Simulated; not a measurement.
## YbP under changes of volume

One of the cells (21.387 Å³/atom); the others are scaled copies at fixed shape and fractional positions:

```xyz
2
Lattice="0.0000 2.7757 2.7757 2.7757 0.0000 2.7757 2.7757 2.7757 0.0000" Properties=species:S:1:pos:R:3 pbc="T T T"
Yb    2.7757    2.7757    2.7757
P     0.0000    0.0000    0.0000
```

| Quantity | Value |
| --- | --- |
| Program | unnamed code |
| Functional | BLYP |
| Potentials or basis | built-in PAW |
| Cutoff | 420 eV (not typed: the program's choice for these potentials) |
| k mesh | 8 × 8 × 8 |
| Occupations | fermi-dirac, width 0.05 eV |
| Spin | collinear spin, ferromagnetic start |
| Starting moments | [1.0, 0.0] μB |

```csv
volume (Å³/atom),energy over the lowest point (meV/atom),pressure (GPa)
20.103,114.11,12.8
20.531,82.87,10.7
20.959,57.13,8.7
21.387,36.38,6.9
21.814,20.21,5.3
22.242,?,?
22.670,0.00,2.4
```

What does the run at 22.242 Å³/atom give?

Energy over the lowest point 8.21 meV/atom; pressure 3.8 GPa.

Worked out: A Birch-Murnaghan fit of order 3 (a polynomial in V^(-2/3)) to the other rows has no minimum within the range. It gives 8.20 meV/atom at 22.242 Å³/atom, against the run's 8.21, and -dE/dV = 3.8 GPa, against 3.8.

Energies are extrapolated to zero smearing.

Caveats: without U or exact exchange the f levels are misplaced, which can close gaps and shift moments and volumes; the PAW data sets come from PBE, with cores solved anew for the run's functional, which leaves a small shift of forces and pressure; the starting moments weren't kept.

Timing: 7 timed runs behind this (BLYP single point; inputs of 2 atoms) took 5.5 to 7 s of wall time each (median 5.8 s), on 2 threads of Arm Neoverse N1. Launch command: `dft run input.yaml --threads 2 --pin off --max-ram 5120MiB --backend cpu --events-out ev --progress --plain --runs-dir out`. The hosts were shared, so the times are rough. The program was a development build.
